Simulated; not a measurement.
Te₂Mo (P2_1/m), random displacements

The calculation used DFT LDA, scalar-relativistic, plane waves, PAW. Cutoff 420 eV, Γ-centred 8×14×2 k-points, Gaussian smearing of 0.15 eV. No spin polarisation. Energies are free energies at this smearing, counted from the undisturbed cell; pressure is positive in compression.

The undisturbed cell (relaxed at this level):

```yaml
crystal:
  lattice:
    - [6.27723, 0.00000, 0.00700]
    - [0.00000, 3.34966, 0.00000]
    - [-0.04477, 0.00000, 36.13790]
  atoms:
    - { symbol: Te, position: [0.07733, 0.75000, 0.44342] }
    - { symbol: Te, position: [0.92267, 0.25000, 0.55658] }
    - { symbol: Te, position: [0.56766, 0.25000, 0.45920] }
    - { symbol: Te, position: [0.43234, 0.75000, 0.54080] }
    - { symbol: Mo, position: [0.81752, 0.75000, 0.50232] }
    - { symbol: Mo, position: [0.18248, 0.25000, 0.49768] }
```

The cell holds layers and no dispersion correction was added, so their binding is poorly described.

The atoms are displaced (Å, in the unstrained cell):

| atom | ux | uy | uz |
| --- | --- | --- | --- |
| Te1 | -0.172 | 0.127 | -0.070 |
| Te2 | -0.073 | 0.143 | -0.095 |
| Te3 | 0.364 | -0.065 | -0.179 |
| Te4 | -0.034 | -0.197 | -0.112 |
| Mo5 | -0.091 | 0.111 | 0.174 |
| Mo6 | 0.006 | -0.120 | 0.282 |

Strain (Voigt, engineering shear): (0.0064, 0.0064, 0.0028, -0.0058, -0.0110, 0.0029).

(1) What are the energy change, the stress and the forces?

## Answers

(1) ΔE = 448.5 meV/atom; stress (xx, yy, zz, yz, xz, xy; compression positive) (1.26, 1.14, 0.98, 0.06, 0.44, 0.11) GPa.
```csv
atom,Fx (eV/Å),Fy,Fz
Te1,0.75,-0.37,2.27
Te2,0.25,-0.60,5.11
Te3,-1.62,0.56,0.56
Te4,0.34,1.34,2.03
Mo5,0.74,-0.59,-5.34
Mo6,-0.46,-0.34,-4.63
```

Cost: 1 run of about 9.2 core-minutes, on Arm Neoverse V1 (shared hosts).